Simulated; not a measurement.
# Wurtzite CdSe, cell of 4 atoms

Aim: the perfect cell at several levels of theory (PBEsol, HSE06 and r²SCAN), as the reference that defects and stacks are counted from.

Method: density functional theory, PAW datasets, plane waves.

### Step 1. Starting point

4 atoms (2 Cd, 2 Se); a = 4.302 Å, b = 4.302 Å, c = 7.021 Å, α = 90.00°, β = 90.00°, γ = 120.00°.

Plan of the steps: (2) PBEsol single point at a 7×7×4 mesh, on 1 × NVIDIA GB300 Max-Q with 8 threads of Arm Neoverse-V2; (3) HSE06 single point at a 7×7×4 mesh, on 1 × NVIDIA GB300 Max-Q with 8 threads of Arm Neoverse-V2; (4) r²SCAN single point at a 7×7×4 mesh, on 1 × NVIDIA GB300 Max-Q with 8 threads of Arm Neoverse-V2.

Coordinates:

```
Cd Se
1.0
     4.30222    0.00000    0.00000
    -2.15111    3.72584    0.00000
     0.00000    0.00000    7.02077
Cd Se
2 2
Cartesian
  0.0000 2.4839 0.0009
  2.1511 1.2419 3.5113
  0.0000 2.4839 2.6389
  2.1511 1.2419 6.1493
```

### Step 2. PBEsol single point

Contents of in.yaml:

```yaml
crystal:
  lattice:
    - [4.302224, 0.000000, 0.000000]
    - [-2.151112, 3.725836, 0.000000]
    - [0.000000, 0.000000, 7.020768]
  atoms:
    - { symbol: Cd, position: [0.333333, 0.666667, 0.000128] }
    - { symbol: Cd, position: [0.666667, 0.333333, 0.500128] }
    - { symbol: Se, position: [0.333333, 0.666667, 0.375872] }
    - { symbol: Se, position: [0.666667, 0.333333, 0.875872] }
kpoints:
  mp_grid: { grid: [7, 7, 4] }
  band_path: { path: [VBM, CBM], npoints: 2 }
hamiltonian:
  xc: pbesol
scf:
  occupations: { method: fermi_dirac, width: 0.01 }
output:
  forces: true
  eigenvalues: true
  stress: true
  populations: true
```

On the command line:

```bash
dft run in.yaml --threads 8 --pin off --max-ram 118750MiB --runs-dir r --events-out ev --progress --plain --backend cuda --devices 0,
```

### Step 3. HSE06 on the same atoms

in.yaml, as its differences from that of step 2:

```diff
@@ -14,3 +14,3 @@
 hamiltonian:
-  xc: pbesol
+  xc: hse06
 scf:
@@ -20,3 +20,2 @@
   eigenvalues: true
-  stress: true
   populations: true
```

### Step 4. r²SCAN single point

in.yaml, as its differences from that of step 3:

```diff
@@ -14,3 +14,3 @@
 hamiltonian:
-  xc: hse06
+  xc: r2scan
 scf:
```

Before running it: what results should come out? Wanted: for each run, top filled to lowest empty; gap over the zone; energy; pressure.

**Answer**, as computed:

| level | time | top filled to lowest empty (eV) | gap over the zone (eV) | energy (eV/atom) | pressure (GPa) |
| --- | --- | --- | --- | --- | --- |
| PBEsol | 4.9 s (GPU) | 0.54 | 0.54 | -6804.7036 | 0.00 |
| HSE06 | 2.1 min (GPU) | 1.61 | 1.61 | -6865.0650 | - |
| r²SCAN | 5.1 s (GPU) | 1.16 | 1.16 | -6873.9151 | - |

**Reading.** At the same k points, PBEsol gives a spacing 1.07 eV smaller and r²SCAN gives a spacing 0.44 eV smaller than the 1.61 eV of HSE06. Against the measured gap of Cd2Se2, 1.74 eV (an exciton energy, a little under the gap; 300 K; “Alloy Disordering Effects on the Thermal Conductivity and Energy Gap Temperature Dependence of Cd1−xZnxSe Ternary Crystals Grown by the Bridgman Method”, 2023, pmc:10253836), the PBEsol 0.54 eV is off by -69.1 %. So large a miss can be the level of theory's own, or it may mean another phase, state or a wrong row. Other levels miss it by -8 % (HSE06), -33 % (r²SCAN). The calculated gaps hold no lattice vibrations or excitons. The HSE06 single point took about 26 times as long as the PBEsol one on the same kind of device. No spin–orbit coupling is included; with elements this heavy it would shift the edges.

**Sources of the measured values.**

From “Alloy Disordering Effects on the Thermal Conductivity and Energy Gap Temperature Dependence of Cd1−xZnxSe Ternary Crystals Grown by the Bridgman Method”, 2023, pmc:10253836, for a bulk crystal of Cd2Se2 at 300 K: band gap 1.74 ± 0.003 eV (an exciton energy, a little under the gap).
